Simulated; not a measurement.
## LiTaWO6 — ¹⁷O NMR of the central transition

Cell: a Materials Project structure (computed, not necessarily an observed phase), taken as it stands.

```xyz
18
Lattice="-3.6704 3.7096 5.2106 3.6704 -3.7096 5.2106 3.6704 3.7096 -5.2106" Properties=species:S:1:pos:R:3 pbc="T T T"
Li    0.0000    0.0000    5.2106
Li    3.6704    0.0000    0.0000
Ta    1.8352    1.8548    2.6053
Ta   -1.8352    1.8548    2.6053
W     0.0000    3.7096    0.0000
W     0.0000    0.0000    0.0000
O     1.3801    0.4559    1.2700
O     5.9608    0.4559    1.2700
O     2.2903    0.4559    3.9406
O     1.3801    4.1655   -1.2700
O     3.6704   -1.8548    4.6199
O     0.0000    1.8548    3.3796
O     0.0000    5.5644    0.5908
O     3.6704    1.8548    1.8310
O     1.3801    3.2537    1.2700
O    -2.2903    3.2537    3.9406
O     2.2903    3.2537    3.9406
O     2.2903   -0.4559    6.4807
```

Atoms are numbered from 1 in the order listed; like atoms form one site, named after its first atom.

Computed with an electronic-structure code: DFT, r2SCAN, plane waves and PAW, scalar-relativistic, 500 eV cutoff, Γ-centred 5×5×5 k-points, Fermi–Dirac smearing 0.02 eV.

¹⁷O has I = 5/2 and Q = -25.58 mb (Pyykkö 2018); at 35.2 T its Larmor frequency is ν₀ = 203.3 MHz. Only the quadrupole interaction is simulated: positions count from each site's isotropic chemical shift, and J coupling is left out, as are shift anisotropy and dipolar coupling, which fast spinning averages.

(1) What does the ¹⁷O spectrum (fast magic-angle spinning) show for each site?

## Answers

(1) 

```
site                                                     first shell  C_Q (MHz)     η  P_Q (MHz)  δ_QIS (ppm)  breadth (kHz)
  O7  1 W at 1.93 Å, 1 Ta at 1.99 Å, angle 141°; also 1 Li at 2.66 Å      -1.16  0.28       1.18       -0.202         0.0939
 O11                                       2 W at 1.95 Å, angle 145°      -2.35  0.06       2.36       -0.806          0.357
 O12                 2 Ta at 1.99 Å, angle 134°; also 2 Li at 2.61 Å      0.523  0.08      0.523      -0.0398         0.0178
```

δ_QIS = −(ν_Q²/30ν₀²)[I(I+1) − 3/4](1 + η²/3) × 10⁶ ppm with ν_Q = 3|C_Q|/[2I(2I−1)]; it falls as 1/B₀² in ppm, and the breadth as 1/B₀ in kHz.

At O7 and O11 V_zz runs parallel to the line that joins its two neighbours (within 5°) in each case. At O12 V_zz stands upright on the plane of its two bonds (within 1°).

At this cell the r2SCAN pressure is -7 GPa, so with r2SCAN the cell would shrink if it were relaxed. The entry's cell may itself be off. The largest force is 0.7 eV/Å, so the atoms aren't at the calculated equilibrium and relaxing them would move these values. Without spin–orbit coupling the gradients at and beside Ta and W can be off by some per cent, at some sites by more.

Run time: the run behind this (18 atoms in its input) took 2 min of wall time on one thread of Arm Neoverse V2. Command: `dft run input.yaml --threads 1 --pin off --max-ram 2560MiB --backend cpu --events-out ev --progress --plain --runs-dir out`. The host was shared, so the time is rough. The program was a development build.
